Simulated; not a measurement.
AgB$_{2}$: do energies and stresses tell the same story?

Theory: DFT PBE, scalar-relativistic, plane waves, PAW.

Cutoff 420 eV; k points 18×18×10 on the computed 3-atom cell (Γ-centred); Gaussian smearing, width 0.10 eV; no spin polarisation.

Relaxed cell: P6/mmm, a = 3.022 Å, b = 3.022 Å, c = 4.057 Å, α = 90.00°, β = 90.00°, γ = 120.00°, 3 atoms in the primitive cell. Whether it is the stable form of this composition wasn't checked.

Energies at zero smearing and pressures from the stress tensor, at volumes with shape and atoms relaxed:
```
V (Å³/atom) E − E(first) (meV/atom) P (GPa)
      9.415                     0.00    24.16
      9.736                   -40.43    16.47
     10.057                   -66.71    10.01
     10.378                   -81.10     4.57
     10.699                   -85.49    -0.01
     11.020                   -81.50    -3.84
     11.341                   -70.44    -7.05
     11.769                   -46.74   -10.50
```

**Question.** Check P = −dE/dV between neighbouring volumes, and get the bulk modulus from the pressures alone.

**Answer.** With 1 eV/Å³ = 160.2 GPa:
| middle V (Å³/atom) | −ΔE/ΔV (GPa) | mean P (GPa) |
| --- | --- | --- |
| 9.575 | 20.183 | 20.319 |
| 9.896 | 13.116 | 13.242 |
| 10.217 | 7.182 | 7.291 |
| 10.538 | 2.195 | 2.282 |
| 10.859 | -1.994 | -1.924 |
| 11.180 | -5.519 | -5.444 |
| 11.555 | -8.872 | -8.772 |

The two differ by 0.14 GPa at most. The mean of two end pressures misses the average over a step by about ΔV² P″/12, up to 0.11 GPa here; with that taken off 0.03 GPa remains. The stress is the derivative of the free energy, not of the energy at zero smearing, and with free energies 0.01 GPa remains. Around V = 10.699 Å³/atom, the two neighbours give B = −V ΔP/ΔV = 10.699 × 8.41 / 0.642 = 140.2 GPa, against B0 = 139.2 GPa from the Birch–Murnaghan fit of the energies.

Wall times with 3 atoms in the input, where recorded: PBE cell relaxation, 48 s; PBE fixed-volume relaxation (7 runs), 61 to 72 s each; PBE single point, 84 s. They ran on one thread of Intel Xeon at 2.5 GHz (Skylake/Cascade Lake). Launch command: `dft run input.yaml --threads 1 --pin off --max-ram 2560MiB --backend cpu --events-out ev --progress --plain --runs-dir out`. Each time covers all that its run computed. The hosts were shared, and the program was a development build.
